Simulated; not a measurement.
**EuAl₂Ga₂**

Level of theory: DFT, PBE+U (U_eff = 6 eV on Eu 4f), scalar-relativistic, collinear spin; plane waves to 420 eV with PAW datasets, 8×8×8 k-mesh, Gaussian smearing of 0.05 eV; PAW files: the program's generated set soft_2.

```yaml
crystal:
  lattice:
    - [-2.16577, 2.16577, 5.55507]
    - [2.16577, -2.16577, 5.55507]
    - [2.16577, 2.16577, -5.55507]
  atoms:
    - { symbol: Al, position: [0.75000, 0.25000, 0.50000] }
    - { symbol: Al, position: [0.25000, 0.75000, 0.50000] }
    - { symbol: Eu, position: [0.00000, 0.00000, 0.00000] }
    - { symbol: Ga, position: [0.61460, 0.61460, 0.00000] }
    - { symbol: Ga, position: [0.38540, 0.38540, 0.00000] }
```

The chain of runs began from a structure of the Materials Project database, expanded in volume; all values here are this work's own. Such entries can be computed or ordered models and not known phases.

Magnetic state: ferromagnetic, site spin moments Eu 6.94 μB.

The cell is relaxed to zero pressure at this level.

Path: Γ–X–P–N–Γ–M–S | S0–Γ | X–R | G–M, with Γ = (0.000, 0.000, 0.000), X = (0.000, 0.000, 0.500), P = (0.250, 0.250, 0.250), N = (0.000, 0.500, 0.000), M = (0.500, 0.500, -0.500), S = (0.288, 0.712, -0.288), S0 = (-0.288, 0.288, 0.288), R = (-0.076, 0.076, 0.500), G = (0.500, 0.500, -0.076) in reciprocal vectors of the calculation's cell.

Bands as a text map, energy in eV from the Fermi level (dashes), each leg drawn with the same width, + spin up, o spin down, # both:
```
  4.86 | ooo o +++++++#  #o  ##+###o  o++ ooo   +   #+##o   +++++##oo +  oo+o
  4.57 | ++o ++        ++  oooo#o#+    o#o#o+  o     ++#+o         ++#o++##oo
  4.29 |+#+ #+ ++++++++  +##+   ++#++++#o###o #+  oo o ++++++++++++   #o+++##
  4.00 |o ###o            o++###o #oooo###+ #o      + o+oooo     oo###++ + + 
  3.71 | ++ # oooo        + o  ++#+o  o+    #++  o++ +# +   ooooo       o +o 
  3.43 |oo o++    oo         +++#++ oo+  +#+ #       #+#++oo     +++++  + o +
  3.14 |+ oo  +++++ oooooooo+      +++++#  o+oo  +     o  +++++++      #o o+o
  2.86 |++ +o      +#o##++ +    #   +      #o+# o ++#+#+  ++            +ooo#
  2.57 |  + +o     o##+##o##    o          + o+o++oo o                  ##+++
  2.29 |   #o ooooo+++ +o##+   o+o       #o ++ ##ooo##+     oooooooooo   ++  
  2.00 |  ##++++++#     +++oo o# +        +   o##+++#+o #   ++++++++++oo     
  1.71 |  o+    oo         +#oo##        #   +##+#oo+ +o        oooooo#   #  
  1.43 |  +  o o++          +#+  #o     o # +o +o#++ o +o   oooo  +++++#o# + 
  1.14 | ## o+o+             ##   #     +  #o ##++##o+  +o  ++++++     +#  o#
  0.86 |o#  +o+                   +oo  o oooo#+ o+  #o   #oo            +o oo
  0.57 |+    +#           o        ++####+++#o   ooo++o   #+            ## #+
  0.29 |o      ##        o+oo oo  o#o#+o    ++   o++  +#o#oo##########o# +#  
  0.00 |o#-------#o-----o+-++#++##+-o+-+o---oo--o+oo+---++oo----------+---+--
 -0.29 |+o        +#o  o+    ####+o#+   +ooo++ o+   o   #o +             # oo
 -0.57 |+o          +##+     +     #+    +++ o#+     + #  ++              #++
 -0.86 |o+                  #o      o#     ##+##     o#  ooo            #####
 -1.14 |  #                #  #   #   ##  #  #+##+   o#  +              o    
 -1.43 |   o              #+ ### o      #o  #    o++#+                 #   # 
 -1.71 |   #             # o#  o#+       +##++++####+  ##             #+    #
 -2.00 |    #o ooooo   ## +#     ##   +++#  + ooo+  o+  #+  ooooo######o  ++ 
 -2.29 |###+############++#++++++++###########+++#+++#+#+#############+++++##
 -2.57 |+++###++++++++++###+++++++ o++++#+++++++++##+ o++ ++++++++++++++   o+
 -2.86 | #   +          +#         +    +   #     ++o++                   o+ 
        Γ      X      P      N      Γ      M      SS       ΓX      RG       M
```

Problem. By these bands, is it a metal or an insulator, and if it has a gap, where are the band edges on this path?

Solution. A metal: bands cross the Fermi level.

It ran for 51 s on 4 threads of Arm Neoverse V2 (shared host), peak memory 1.5 GiB.

Spin–orbit coupling, which matters for such heavy elements, is left out. The run wasn't fully tested for a lower electronic state. Site moments are of spin, integrated over atomic spheres. Only parallel moments were tried, so the real magnetic order may be another.
